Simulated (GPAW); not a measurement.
The system is KI.

```xyz
2
Lattice="0.0000 3.5328 3.5328 3.5328 0.0000 3.5328 3.5328 3.5328 0.0000" Properties=species:S:1:pos:R:3 pbc="T T T"
I     3.5328    3.5328    3.5328
K     0.0000    0.0000    0.0000
```

* Program: GPAW 26.7.0
* Task: relaxation of cell and atoms
* Functional: PBEsol
* Dispersion: D3(BJ)
* Potentials or basis: PAW data sets generated in the run's folder for this functional
* Cutoff: 600 eV
* Basis: pw
* k mesh: 7 × 7 × 7
* Occupations: fermi-dirac, width 0.05 eV
* Spin: no spin polarisation

At the start: pressure -1.2 GPa; volume 44.09 Å³/atom.

**Question.** How do energy, volume and symmetry change on relaxing?

**Answer.** Over 4 steps the energy falls by 16.5 meV/atom and the volume is 40.05 Å³/atom (-9.2 %); space group Fm-3m (No. 225, to 0.05 Å).

The path:
| step | energy change (eV) | largest force (eV/Å) | pressure (GPa) | volume (Å³) |
| --- | --- | --- | --- | --- |
| 1 | 0.0000 | 0.0000 | -1.17 | 88.18 |
| 2 | -0.0043 | 0.0000 | -1.11 | 87.57 |
| 3 | -0.0321 | 0.0000 | 0.24 | 78.71 |
| 4 | -0.0330 | 0.0000 | -0.03 | 80.10 |

Final structure:
```xyz
2
Lattice="0.0000 3.4214 3.4214 3.4214 0.0000 3.4214 3.4214 3.4214 0.0000" Properties=species:S:1:pos:R:3 pbc="T T T"
I     3.4214    3.4214    3.4214
K     0.0000    0.0000    0.0000
```

Caveat: the real-space grid changes only in steps as the cell moves.

Cost: the PBEsol+D3(BJ) cell relaxation behind this (2 atoms in its input) needed 34 s (wall time) on one thread of Intel Xeon 6975P-C (Granite Rapids). The host was shared with other jobs, which can slow a run.
